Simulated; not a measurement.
Crystal: ScB2.

```
CELL_PARAMETERS angstrom
3.15000 0.00000 0.00000
-1.57500 2.72798 0.00000
0.00000 0.00000 3.52000
ATOMIC_POSITIONS crystal
Sc 0.00000 0.00000 0.00000
B 0.66667 0.33333 0.50000
B 0.33333 0.66667 0.50000
```

Base run:

| Item | Value |
| --- | --- |
| Program | unnamed code |
| Functional | PBEsol |
| Potentials or basis | built-in PAW |
| Cutoff | 420 eV (not typed: the program's choice for these potentials) |
| k mesh | 10 × 10 × 8 |
| Occupations | fermi-dirac, width 0.05 eV |
| Spin | no spin polarisation |
| Hubbard terms | Sc d U = 3 eV |

Its results: band gap on the k mesh none (metal or under the smearing width); pressure -1.0 GPa.

Q: The run is repeated on the same cell with these changes: hubbard terms from Sc d U = 3 eV to Sc d U = 4 eV. What comes out?

A: Band gap on the k mesh none (metal or under the smearing width); pressure 0.4 GPa.

Caveats: U without spin polarisation on a metal has little footing; the PAW data sets come from PBE, with cores solved anew for the run's functional, which leaves a small shift of forces and pressure; the U is typed as a test and isn't derived for this compound.

Time and hardware: of two timed runs behind this (PBEsol+U band structure; inputs of 3 atoms), the shorter needed 1.3 s of wall time and the longer 1.5 s, on 2 threads of AMD EPYC 9R45 (Zen 5). The hosts were shared with other jobs. The program was a development build.
